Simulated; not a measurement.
## One structure, 3 elements: VN, NbN, TaN

Plane-wave DFT with scalar-relativistic PAW potentials, cutoff 420 eV, Γ-centred meshes chosen by cell and gap, Gaussian smearing with energies taken to zero width. Every cell was relaxed (cell and atoms) in a run of its own, within the symmetry of its start. Functional: PBEsol.

All members share space group I4_1md and the same sites; only the element on one set of sites changes (V, Nb, Ta). Members needn't be the stable form of their composition. Energies over the elements, where given, are against the elements' standard states in the same functional (H₂, N₂, O₂ and halogens uncorrected, Hg as a solid). The first member:

Space group I4_1md (No. 109). a = 2.658 Å, b = 2.658 Å, c = 9.433 Å, α = 90.00°, β = 90.00°, γ = 90.00°
```json
{"atom": "V", "site": "4a", "symmetry": "2mm.", "x": "0.5000", "y": "0.5000", "z": "0.0001"}
{"atom": "N", "site": "4a", "symmetry": "2mm.", "x": "0.0000", "y": "0.0000", "z": "0.0826"}
```

| compound | V (Å³/atom) | a (Å) | c (Å) | gap on mesh (eV) | energy over elements (eV/atom) |
| --- | --- | --- | --- | --- | --- |
| VN | 8.33 | 2.658 | 9.433 | 0.06 | -1.352 |
| TaN | 10.63 | 2.888 | 10.197 | 0.68 | -1.305 |

Task: Predict the member with Nb.

Result: V (Å³/atom) 10.66, a (Å) 2.886, c (Å) 10.241, gap on mesh (eV) 0.28, energy over elements (eV/atom) -1.299. Interpolating linearly in period between V and Ta would give 9.48 Å³/atom (11.1 % too small) and a gap of 0.37 eV, with -1.329 eV/atom over the elements. Over the whole series the volume has no steady trend down the group (least for V); the gap widens; binding against the elements is strongest for V. Ta is no larger than Nb here (10.63 against 10.66 Å³/atom), as one expects from the lanthanide contraction and relativistic shrinking of 6s.

Spin-orbit coupling is left out, which matters for the bands of heavy elements.

Cost: 7 timed runs behind this took 1 s to 1.9 min of wall time each (median 4.1 s), on 1 to 4 threads of various AMD EPYC, Arm Neoverse and Intel Xeon processors (where recorded). Launch command of the longest: `dft run input.yaml --threads 1 --pin off --max-ram 2560MiB --backend cpu --events-out ev --progress --plain --runs-dir out`. Some hosts were shared with other jobs. The program was a development build.
